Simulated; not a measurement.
## Band structure of ZrCl

```xyz
4
Lattice="3.3472 0.0000 0.0000 -1.6736 2.8988 0.0000 0.0000 0.0000 9.5681" Properties=species:S:1:pos:R:3 pbc="T T T"
Zr    1.6736    0.9663    6.0387
Zr    0.0000    1.9325    3.5294
Cl    1.6736    0.9663    1.7313
Cl    0.0000    1.9325    7.8368
```

Atom numbers follow the list: Zr1, Zr2, Cl3, Cl4.

Conventional cell: a = 3.347 Å, b = 3.347 Å, c = 9.568 Å, α = 90.00°, β = 90.00°, γ = 120.00°. Zr (atom 1) has 3 Cl at 2.64 Å as nearest neighbours. Around Cl (atom 3) lie 3 Zr at 2.64 Å.

The cell is the one relaxed in the Materials Project (mp-1067974), not relaxed further here; entries there can be hypothetical.

Method: DFT, LDA, all-electron LAPW, scalar-relativistic.

Sampling and basis: a Γ-centred 13×13×4 k mesh, Fermi–Dirac smearing of 0.03 eV, basis error target 1 meV/atom, no spin polarisation.

Points in fractions of the reciprocal vectors of this cell: Γ (0, 0, 0), M (0.5, 0, 0), K (0.333, 0.333, 0), A (0, 0, 0.5), L (0.5, 0, 0.5), H (0.333, 0.333, 0.5). The path joins them by straight lines in the order Γ–M–K–Γ–A–L–H–A–L; legs that retrace an earlier one aren't tabulated. Energies are in eV from the Fermi level.

Q: Is there a gap?

A: none: bands cross the Fermi level, a metal.

Q: List the levels between -14 and 3 eV at the symmetry points.

A: 
Γ: -6.54, -5.68, -3.67 (×2), -3.65 (×2), -2.51, -1.33, 0.63, 0.77 (×2), 1.06 (×2), 2.81 (×2)
M: -6.68, -6.62, -5.31, -5.21, -4.36, -4.24, -1.69, -1.27, -1.10, 0.76, 1.59
K: -6.12, -5.94, -5.72 (×2), -5.08 (×2), -1.30, -0.65 (×2), 0.94 (×2)
A: -6.26, -6.04, -3.70 (×2), -3.63 (×2), -2.12, -1.66, 0.67, 0.78 (×2), 1.04 (×2), 2.82 (×2)
L: -6.74, -6.56, -5.38, -5.10, -4.30 (×2), -1.64, -1.39, -1.10, 0.75, 1.63
H: -6.05, -6.01, -5.72 (×2), -5.07 (×2), -1.30, -0.68 (×2), 0.90, 1.09

Cost: the run behind this (4 atoms in its input) took 76 s on one thread of Intel Xeon 6975P-C (Granite Rapids). Command: `dft run input.yaml --threads 1 --pin off --max-ram 4096MiB --backend cpu --events-out ev --progress --plain --runs-dir out`. The host was shared with other jobs. The program was a development build.
